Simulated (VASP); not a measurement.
Runs of VASP 6.6.1 on CsCaF3. The structure is cubic, space group Pm-3m (No. 221). The conventional cell has a = 4.521 Å, b = 4.521 Å, c = 4.521 Å, α = 90.00°, β = 90.00°, γ = 90.00°. Cs (site symmetry m-3m) has 12 F at 3.20 Å as nearest neighbours. Ca (site symmetry m-3m) has 6 F at 2.26 Å as nearest neighbours. F (site symmetry 4/mmm) is surrounded by 2 Ca at 2.26 Å. The cell comes from a database or a generator and needn't be the stable form of this composition.

| task | level | smearing | gap on the mesh (eV) | pressure (GPa) |
| --- | --- | --- | --- | --- |
| band structure | revTPSS | fermi-dirac 0.05 eV | (b) | 0.9 |
| single point | PBE | gaussian 0.012 eV | 7.15 | 2.1 |
| band structure | TPSS | fermi-dirac 0.05 eV | 7.52 | 1.3 |
| band structure | MS2 | fermi-dirac 0.05 eV | (a) | 0.7 |

Alike in all rows: potentials or basis VASP PAW PBE potentials, release 64 (Cs_sv, Ca_sv, F); no spin polarisation; cell as given; k mesh 6 × 6 × 6; cutoff (eV) 520.

Q: Estimate the missing entries.

A: (a) 7.66; (b) 7.39.

Caveats: spin-orbit coupling is left out, which moves the levels of the heavy elements; the PAW data sets were made with another functional, which shifts forces and pressure a little (some runs).

A k mesh can miss the band edges, and the runs leave out spin-orbit coupling on Cs.

Wall times with 5 atoms in the input: PBE single point, 71 s; TPSS band structure, 7.9 min; revTPSS band structure, 8 min; MS2 band structure, 11 min. They ran on one MPI rank of Intel Xeon Platinum 8259CL (Skylake/Cascade Lake). Launch command: `mpirun -np 1 vasp_std > vasp.out`. The times give a sense of scale, and aren't a controlled comparison. The hosts were shared with other jobs, which can slow a run.
